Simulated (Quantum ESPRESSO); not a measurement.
SiO2:

```
Si O
1.0
    -5.10850    3.97895    2.47825
     5.10850   -3.97895    2.47825
     5.10850    3.97895   -2.47825
Si O
4 8
Direct
  0.14340 0.89817 0.04157
  0.85660 0.10183 0.95843
  0.14340 0.60183 0.74523
  0.85660 0.39817 0.25477
  0.90569 0.90569 0.00000
  0.90569 0.40569 0.50000
  0.03390 0.70843 0.82547
  0.88296 0.20843 0.17453
  0.12464 0.73590 0.23008
  0.50582 0.89456 0.76992
  0.12464 0.39456 0.88874
  0.50582 0.23590 0.11126
```

Base run:

```yaml
Program: Quantum ESPRESSO 7.5
Functional: PBE
Potentials_or_basis: SSSP 1.3 efficiency PBE
Cutoff: 748 eV
Density_cutoff: 5987 eV
k_mesh: 6 × 6 × 6
Occupations: fermi-dirac, width 0.05 eV
Spin: no spin polarisation
```

Its results: band gap on the k mesh 5.73 eV, indirect (least direct gap 6.00 eV); pressure 3.3 GPa; largest force 0.441 eV/Å.

**Question.** The run is repeated on the same cell with these changes: potentials or basis from SSSP 1.3 efficiency PBE to SG15 PBE 1.2; cutoff from 748 eV to 1197 eV; density cutoff from 5987 eV to 4789 eV. What comes out?

**Answer.** Band gap on the k mesh 5.77 eV, indirect (least direct gap 6.05 eV); pressure 3.9 GPa; largest force 0.466 eV/Å.

Caveats: some levels on the path didn't converge.

Run times: of two timed runs behind this (PBE band structure; inputs of 12 atoms), the shorter needed 8.5 min of wall time and the longer 17 min, on 2 MPI ranks of Arm Neoverse V2. The hosts were shared with other jobs.
